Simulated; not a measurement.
Runs of the program on YSb. It takes space group Fm-3m (No. 225, cubic). Conventional cell: a = 6.190 Å, b = 6.190 Å, c = 6.190 Å, α = 90.00°, β = 90.00°, γ = 90.00°. Sb (site symmetry m-3m) has 6 Y at 3.10 Å as nearest neighbours. Around Y (site symmetry m-3m) lie 6 Sb at 3.10 Å.

| task | level | spin | k mesh | points for each segment of the path | mesh quality | gap on the mesh (eV) | pressure (GPa) |
| --- | --- | --- | --- | --- | --- | --- | --- |
| band structure | HF | off | 4 × 4 × 4 | 4 | coarse | 3.61 | 8.6 |
| band structure | LDA | off | 8 × 8 × 8 | 14 | not flagged | none | (a) |
| band structure | HSE03 | off | 4 × 4 × 4 | 4 | coarse | none | 0.0 |
| single point | HSE06 | SOC, no magnetisation | 4 × 4 × 4 | - | coarse | none | (b) |

Alike in all rows: potentials or basis built-in PAW; cell as given; cutoff (eV) 420; smearing fermi-dirac 0.05 eV.

Fill in the values left out.

(a) -3.9; (b) -0.1.

Caveats: some runs use coarse meshes; the PAW data sets come from PBE, with cores solved anew for the run's functional, which leaves a small shift of forces and pressure; spin-orbit coupling is left out, which moves the levels of the heavy elements (some runs); the thresholds are loose for stress (some runs).

A k mesh can miss the band edges, and rows without SOC leave out spin-orbit coupling on Sb, Y.

A gap of «none» marks a metal or a gap under the smearing width.

Runs at the PBE level aren't shown here.

Wall time of the runs with 2 atoms in the input: LDA band structure, 2.6 s; HF band structure, 62 s; HSE06 single point with spin-orbit coupling, 72 s; HSE03 band structure, 94 s. They ran on 2 threads of various Arm Neoverse and Intel Xeon processors. This isn't a like-for-like benchmark. The hosts were shared, and the program was a development build.
